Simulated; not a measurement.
The system is Sr2CuO2F2.

```
Sr Cu F O
1.0
    -1.91831    2.20610    6.37020
     1.91831   -2.20610    6.37020
     1.91831    2.20610   -6.37020
Sr Cu F O
2 1 2 2
Direct
  0.35084 0.35084 0.00000
  0.65350 0.65350 0.00000
  0.00028 0.00028 0.00000
  0.48943 0.98943 0.50000
  0.23906 0.73906 0.50000
  0.00499 0.50499 0.50000
  0.76189 0.26189 0.50000
```

The cell comes from a database or a generator and needn't be the stable form of this composition.

```yaml
Program: an electronic-structure code
Task: single point
Functional: PBE
Potentials_or_basis: built-in PAW
Cutoff: "420 eV (not typed: the program's choice for these potentials)"
k_mesh: 9 × 9 × 9
Occupations: fermi-dirac, width 0.05 eV
Spin: no spin polarisation
```

On this cell: pressure 0.4 GPa; largest force 0.126 eV/Å; band gap on the k mesh none (metal or under the smearing width).

The same run follows on a disturbed copy (atoms moved at random, drawn with an rms of 0.05 Å):

```
Sr Cu F O
1.0
    -1.91831    2.20610    6.37020
     1.91831   -2.20610    6.37020
     1.91831    2.20610   -6.37020
Sr Cu F O
2 1 2 2
Direct
  0.34148 0.35123 0.98989
  0.65324 0.65344 0.00403
  0.01335 0.99501 0.00519
  0.49326 0.99153 0.50562
  0.24158 0.73701 0.50344
  0.00352 0.51148 0.50450
  0.75206 0.25813 0.48671
```

Task: What changes?

Result: The energy (extrapolated to zero smearing) moves by +5.6 meV/atom; pressure 0.3 GPa; largest force 0.701 eV/Å; band gap on the k mesh none (metal or under the smearing width).

Forces on the atoms (eV/Å):
```
Sr  -0.009  0.142 -0.296
Sr  -0.105 -0.014  0.262
Cu   0.657 -0.233 -0.072
F   -0.007  0.005  0.121
F   -0.012 -0.202  0.036
O   -0.637  0.116 -0.004
O    0.113  0.186 -0.048
```

Stress tensor (GPa, compression positive):
```
-0.18  0.05  0.10
 0.05  0.39  0.19
 0.10  0.19  0.63
```

Caveats: an odd number of electrons without spin polarisation forces a metal; a magnetic or distorted state may lie lower; the run has no spin polarisation; semilocal functionals often make such compounds metallic where correlation or magnetic order opens a gap, which also shifts bond lengths.

Of two timed runs behind this (PBE single point; inputs of 7 atoms), the shorter needed 6.8 s of wall time and the longer 19 s, on 4 threads of Intel Xeon Platinum 8488C (Sapphire Rapids). Launch command: `dft run input.yaml --threads 4 --pin off --max-ram 10240MiB --backend cpu --events-out ev --progress --plain --runs-dir out`. The hosts were shared, so the times are rough. The program was a development build.
